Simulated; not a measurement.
Method: DFT PBE, scalar-relativistic, plane waves, PAW. Settings: cutoff 420 eV, Γ-centred meshes spaced at most about 0.3 Å⁻¹, and about 0.25 Å⁻¹ or finer for metals (2π included), Gaussian smearing. Spin is collinear.

Each guess is relaxed in cell and atoms at zero pressure, on a coarse mesh first where it starts far from rest and then on a converged one. The steps can't lower the symmetry of the start, but it can rise. Energies are static (0 K, no zero-point motion).

Two unrelaxed guesses for Mn2RuN3:

A. (collinear spin from parallel moments)

```yaml
crystal:
  lattice:
    - [4.28689, 0.00000, 0.00000]
    - [-2.14344, 3.71255, 0.00000]
    - [0.00000, 0.00000, 5.09227]
  atoms:
    - { symbol: Mn, position: [0.33333, 0.66667, 0.50000] }
    - { symbol: Mn, position: [0.66667, 0.33333, 0.50000] }
    - { symbol: Ru, position: [0.00000, 0.00000, 0.50000] }
    - { symbol: N, position: [0.50000, 0.00000, 0.00000] }
    - { symbol: N, position: [0.00000, 0.50000, 0.00000] }
    - { symbol: N, position: [0.50000, 0.50000, 0.00000] }
```

B. (collinear spin from parallel moments)

```yaml
crystal:
  lattice:
    - [3.46486, 0.00000, 0.00000]
    - [-1.73243, 3.00066, 0.00000]
    - [0.00000, 0.00000, 8.20824]
  atoms:
    - { symbol: Mn, position: [0.33333, 0.66667, 0.50000] }
    - { symbol: Mn, position: [0.33333, 0.66667, 0.00000] }
    - { symbol: Ru, position: [0.66667, 0.33333, 0.50000] }
    - { symbol: N, position: [0.33333, 0.66667, 0.32821] }
    - { symbol: N, position: [0.33333, 0.66667, 0.67179] }
    - { symbol: N, position: [0.66667, 0.33333, 0.00000] }
```

Question: Do they relax into the same structure? If not, which is lower?

Answer: No. A ends lower, by 0.54 eV/atom. A: P6/mmm at 13.5 Å³/atom → P6/mmm at 9.9 Å³/atom; B: P-6m2 at 14.2 Å³/atom → P-6m2 at 14.5 Å³/atom. Counting N atoms around Mn and Ru (those within 1.25 times the shortest such distance or 1.15 times the sum of covalent radii; a plus sign parts nearer from farther groups; the shortest distance is added where it is long for a bond; a slash parts the counts of unlike sites), the end of A has Mn 6, Ru 12 from 2.9 Å and the end of B has Mn 2/2+3, Ru 6 from 2.8 Å. End of A. Conventional cell: a = 5.075 Å, c = 2.661 Å. Around Mn lie 6 N at 1.98 Å, 2 Mn at 2.66 Å, 3 Mn at 2.93 Å and 3 Ru at 2.93 Å; Ru is surrounded by 2 Ru at 2.66 Å, 12 N at 2.87 Å and 6 Mn at 2.93 Å; N has 4 Mn at 1.98 Å, 6 N at 2.54–2.66 Å and 4 Ru at 2.87 Å. End of B. Conventional cell: a = 3.757 Å, c = 7.097 Å. Mn on its first site is surrounded by 2 N at 1.74 Å and 3 Ru at 2.17 Å; around Ru lie 3 Mn at 2.17 Å; N on a site of symmetry 3m has 2 Mn at 1.74–1.81 Å; 2 more sites not described.

Ends held by symmetry can be saddle points. Neither end is the lowest form computed: that has Mn and Ru ordered on wurtzite sites, space group Cmc2_1 (No. 36), is reached from a Materials Project cell and lies 0.77 eV/atom below the better end. Even the lowest of the cells shown lies +0.74 eV/atom against the elements. The magnetic state reached may not be the lowest. Some structure types and database cells were kept out of the candidates from the start, so a known form may be missing.
